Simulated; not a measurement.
# K2Si4O9: field gradients at two levels of theory

Cell: a Materials Project structure (computed, not necessarily an observed phase), atoms as given.

Space group P-1 (No. 2); a = 4.9389, b = 8.3464, c = 12.1241 Å, α = 71.14°, β = 89.68°, γ = 89.08°.

```
site  Wyckoff  site symmetry       x       y       z
  K1       2i              1  0.7426  0.5869  0.3476
  K3       2i              1  0.2366  0.9358  0.1388
 Si5       2i              1  0.7161  0.1837  0.5540
 Si6       2i              1  0.2051  0.4423  0.1460
 Si7       2i              1  0.2107  0.1996  0.3993
Si11       2i              1  0.7063  0.6709  0.0631
 O13       2i              1  0.7142  0.6510  0.7191
 O14       2i              1  0.9019  0.2296  0.4344
 O15       2i              1  0.3940  0.6046  0.0927
 O17       2i              1  0.4038  0.2116  0.5033
 O20       2i              1  0.7595  0.6919  0.9246
 O23       2i              1  0.8935  0.5075  0.1407
 O24       2i              1  0.2433  0.0200  0.3764
 O26       2i              1  0.7681  0.2955  0.6331
 O29       2i              1  0.2489  0.1626  0.9073
```

One atom of each set is listed.

First run. The numbers come from a DFT calculation (PBE, plane waves and PAW, scalar-relativistic, 420 eV cutoff, Γ-centred 5×3×2 k-points, Fermi–Dirac smearing 0.02 eV).

```tsv
site	V_zz (10²¹ V/m²)	η
K1	-2.44	0.70
K3	1.99	0.12
Si5	-5.04	0.06
Si7	-0.35	0.52
Si11	-5.05	0.11
O13	9.03	0.28
O14	8.37	0.30
O15	8.76	0.14
O17	8.61	0.16
O20	8.25	0.37
O23	8.50	0.28
O24	8.63	0.24
O26	3.70	0.17
O29	3.83	0.27
```

Second run. The same atoms and settings, except that the functional is r2SCAN and the cutoff is 500 eV.

**Question.** Given the first result, estimate the second.

**Answer.** 

```csv
site,V_zz,η,change of V_zz
K1,-2.58,0.69,-0.14
K3,2.12,0.11,+0.13
Si5,-5.12,0.06,-0.08
Si7,-0.34,0.59,+0.01
Si11,-5.14,0.10,-0.09
O13,8.92,0.29,-0.11
O14,8.26,0.31,-0.11
O15,8.63,0.13,-0.13
O17,8.49,0.15,-0.12
O20,8.16,0.37,-0.09
O23,8.40,0.28,-0.10
O24,8.51,0.24,-0.12
O26,3.60,0.22,-0.10
O29,3.73,0.29,-0.10
```

The largest change of V_zz is on K1, from -2.44 to -2.58. In per cent, |V_zz| changes by +6 to +7 on K, +2 on Si, -3 to -1 on O (all sites that start above 0.5). The table leaves out 1 of the 15 sites, with |V_zz| up to 0.46; their tensors move by 0.02 at most along any direction. The statements above cover all sites.

For the first run: The largest force is 0.5 eV/Å, so the atoms aren't at the calculated equilibrium and relaxing them would move these values.

Time and hardware: of two timed runs behind this (inputs of 30 atoms), the shorter took 96 s of wall time and the longer 2.7 min, on one thread of Intel Xeon Platinum 8375C (Ice Lake). Launch command: `dft run input.yaml --threads 1 --pin off --max-ram 2560MiB --backend cpu --events-out ev --progress --plain --runs-dir out`. The hosts were shared, and the program was a development build.
